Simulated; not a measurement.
**Compressing V3Pt: a fit and a missing row**

V3Pt, Pm-3m, a = 3.830 Å. The structure is a COD entry; whether it is the stable form wasn't checked. The program: PBE, PAW, 420 eV, Γ-centred 12×12×12 mesh on 4 atoms, Gaussian smearing 0.10 eV; no spin polarisation. Symmetry fixes shape and atoms, so the cell is only scaled; pressure is positive in compression.

```tsv
V (Å³/atom)	P (GPa)
12.360	35.49
12.782	24.39
13.203	14.93
13.625	?
14.046	0.00
14.467	-5.85
14.889	-10.81
15.451	-16.28
```

Problem. Take V0 = 14.046 Å³/atom, fit the third-order Birch–Murnaghan form to the other rows, and predict the missing pressure.

Solution. With the Eulerian strain f = ½[(V0/V)^(2/3) − 1] and y = P/[3f(1 + 2f)^(5/2)], the form is the line y = B0 + 1.5 B0 (B0′ − 4) f. Rows (f, y): 0.04449, 214.9; 0.03244, 214.2; 0.02106, 213.2; -0.00975, 210.1; -0.01906, 208.3; -0.03079, 206.6. Means f = 0.006398, y = 211.22; Σ(Δf)² = 0.004636, ΣΔfΔy = 0.5110; the slope is their ratio. y = 210.5 + 110.2 f GPa, so B0 = 210.5 GPa and B0′ = 4 + 2 × (110.2)/(3 × 210.5) = 4.35. At V = 13.625, f = 0.01025, y = 211.63 and P = 6.85 GPa. The run gave 6.87 GPa, so the fit is 0.02 GPa too low, within the rms miss on the fitted rows (0.04 GPa).

Spin–orbit coupling is left out, which can shift energies with elements as heavy as these.

Wall time of the runs with 4 atoms in the input, where recorded: PBE single point (7 runs), 7.9 to 13 s each on one thread (processor not recorded); PBE cell relaxation, 18 s on 2 threads of Arm Neoverse V1. The times give a sense of scale, and aren't a controlled comparison. Some hosts were shared with other jobs. The program was a development build.
